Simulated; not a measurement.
Crystal: MnAu.

```
Au Mn
1.0
     3.18872    0.00000    0.00000
     0.00000    3.18872    0.00000
     0.00000    0.00000    3.30986
Au Mn
1 1
Direct
  0.00000 0.00000 0.00000
  0.50000 0.50000 0.50000
```

The cell comes from a database or a generator and needn't be the stable form of this composition.

Alike in all runs: program unnamed; functional PBE; potentials or basis built-in PAW; cutoff 420 eV (not typed: the program's choice for these potentials); k mesh 7 × 7 × 7; occupations fermi-dirac, width 0.05 eV.

Question: Only the start or the spin constraint differs. Which run ends lowest in energy?
A. collinear spin, ferromagnetic start of up to 1 μB; fixed moment 1
B. collinear spin, program default start; fixed moment 0
C. collinear spin, ferromagnetic start of up to 5 μB; fixed moment 5
D. collinear spin, ferromagnetic start of up to 3 μB; fixed moment 3
E. collinear spin, ferromagnetic start of up to 4 μB; fixed moment 4
F. collinear spin, ferromagnetic start of up to 2 μB; fixed moment 2

Answer: E.

```csv
start,free energy over the lowest (meV/atom),net moment (μB),site or absolute moments (μB),gap
"collinear spin, ferromagnetic start of up to 2 μB; fixed moment 2",532.7,2.00,Au -0.07; Mn +2.15,-
"collinear spin, ferromagnetic start of up to 6 μB; fixed moment 6",944.7,6.00,Au +0.59; Mn +4.68,-
"collinear spin, ferromagnetic start of up to 4 μB; fixed moment 4",0.0,4.00,Au +0.07; Mn +3.88,-
"collinear spin, program default start; fixed moment 0",804.4,0.00,-,-
"collinear spin, ferromagnetic start of up to 5 μB; fixed moment 5",171.1,5.00,Au +0.28; Mn +4.35,-
"collinear spin, ferromagnetic start of up to 8 μB; fixed moment 8",4550.3,8.00,Au +1.44; Mn +5.14,-
"collinear spin, ferromagnetic start of up to 1 μB; fixed moment 1",713.3,1.00,Au -0.03; Mn +1.07,-
"collinear spin, ferromagnetic start of up to 3 μB; fixed moment 3",225.4,3.00,Au -0.06; Mn +3.15,-
```

All polarised runs hold their moment fixed, so the table maps the energy against it. A still lower state may exist.

Caveats: the total moment is fixed, so each spin has its own Fermi level.

Time and hardware: 8 timed runs behind this (PBE single point; inputs of 2 atoms) needed 1.3 to 17 s of wall time each (median 2.5 s), on 2 threads of Arm Neoverse V2. Launch command: `dft run input.yaml --threads 2 --pin off --max-ram 5632MiB --backend cpu --events-out ev --progress --plain --runs-dir out`. The hosts were shared with other jobs. The program was a development build.
